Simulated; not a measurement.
Random displacements in Ta$_{2}$O$_{5}$

Level of theory: DFT r2SCAN, scalar-relativistic, plane waves, PAW. Settings: plane waves to 500 eV, k-mesh 6×6×4 (Γ-centred), Gaussian smearing 0.05 eV. Spin–orbit coupling is left out, which matters for the heavy elements here. No spin polarisation. Energies are free energies at this smearing, counted from the undisturbed cell; pressure is positive in compression.

Zero of the scan (relaxed at this level; it needn't be the usual structure):

```yaml
crystal:
  lattice:
    - [3.83777, 0.00000, -0.03034]
    - [0.00000, 3.85791, 0.00000]
    - [-1.86878, 0.00000, 6.53215]
  atoms:
    - { symbol: Ta, position: [0.64567, 0.00000, 0.79142] }
    - { symbol: Ta, position: [0.35433, 0.00000, 0.20858] }
    - { symbol: O, position: [0.64929, 0.50000, 0.79890] }
    - { symbol: O, position: [0.35071, 0.50000, 0.20110] }
    - { symbol: O, position: [0.18506, 0.00000, 0.87023] }
    - { symbol: O, position: [0.81494, 0.00000, 0.12977] }
    - { symbol: O, position: [0.50000, 0.00000, 0.50000] }
```

The atoms are displaced (Å, in the unstrained cell):

```
atom ux uy uz
 Ta1   0.003  -0.026   0.038
 Ta2  -0.010   0.009  -0.038
  O3  -0.030  -0.014   0.018
  O4   0.014  -0.042  -0.018
  O5   0.010   0.048  -0.020
  O6   0.010   0.008  -0.006
  O7   0.003   0.018   0.026
```

Strain (Voigt, engineering shear): (-0.0008, -0.0057, 0.0157, 0.0040, 0.0099, 0.0312).

Problem. What are the energy change, the stress and the forces?

Solution. ΔE = 32.4 meV/atom; stress (xx, yy, zz, yz, xz, xy; compression positive) (3.09, 4.39, -11.33, -0.01, -1.09, -1.99) GPa; gap on the mesh 2.64 eV.
```
atom Fx (eV/Å) Fy Fz
 Ta1       0.19  -0.03  -2.12
 Ta2       0.12  -0.16   2.19
  O3       0.14   0.38   0.23
  O4      -0.02   0.79  -0.08
  O5      -0.27  -0.37   0.80
  O6      -0.15  -0.34  -0.22
  O7      -0.01  -0.27  -0.80
```

Cost: 1 run of about 0.42 core-minutes, on Intel Xeon 6975P-C (Granite Rapids) (shared hosts).